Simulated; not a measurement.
**ZrH2 under changes of volume**

One of the cells (9.323 Å³/atom); the others are scaled copies at fixed shape and fractional positions:

```
CELL_PARAMETERS angstrom
0.00000 2.40923 2.40923
2.40923 0.00000 2.40923
2.40923 2.40923 0.00000
ATOMIC_POSITIONS crystal
Zr 0.00000 0.00000 0.00000
H 0.25000 0.25000 0.25000
H 0.75000 0.75000 0.75000
```

The cell is a database's computed one.

```yaml
Program: an electronic-structure code
Functional: PBE
Potentials_or_basis: all-electron LAPW, scalar-relativistic
Cutoff: 247 eV (chosen from the basis error)
Basis_error_allowed: 0.001 eV/atom
k_mesh: 10 × 10 × 10
Occupations: fermi-dirac, width 0.05 eV
Spin: no spin polarisation
```

```tsv
volume (Å³/atom)	energy over the lowest point (meV/atom)	pressure (GPa)
8.763	12.11	8.3
8.950	4.49	4.9
9.136	?	?
9.323	0.00	-0.8
9.509	2.46	-3.3
9.696	7.66	-5.5
9.882	15.34	-7.6
```

Question: What does the run at 9.136 Å³/atom give?

Answer: Energy over the lowest point 0.57 meV/atom; pressure 1.9 GPa.

Worked out: A Birch-Murnaghan fit of order 3 (a polynomial in V^(-2/3)) to the other rows has its minimum at 9.26 Å³/atom with B0 = V·E''(V) = 133 GPa and B' = 3.9. It gives 0.58 meV/atom at 9.136 Å³/atom, against the run's 0.57, and -dE/dV = 1.9 GPa, against 1.9.

Energies are extrapolated to zero smearing.

The runs don't all hold the same shells in valence.

Cost: 7 timed runs behind this (PBE single point; inputs of 3 atoms) needed 5.8 to 7.5 s of wall time each (median 6.5 s), on 2 threads of Intel Xeon Platinum 8259CL (Skylake/Cascade Lake). Launch command: `dft run input.yaml --threads 2 --pin off --max-ram 6144MiB --backend cpu --events-out ev --progress --plain --runs-dir out`. The hosts were shared with other jobs. The program was a development build.
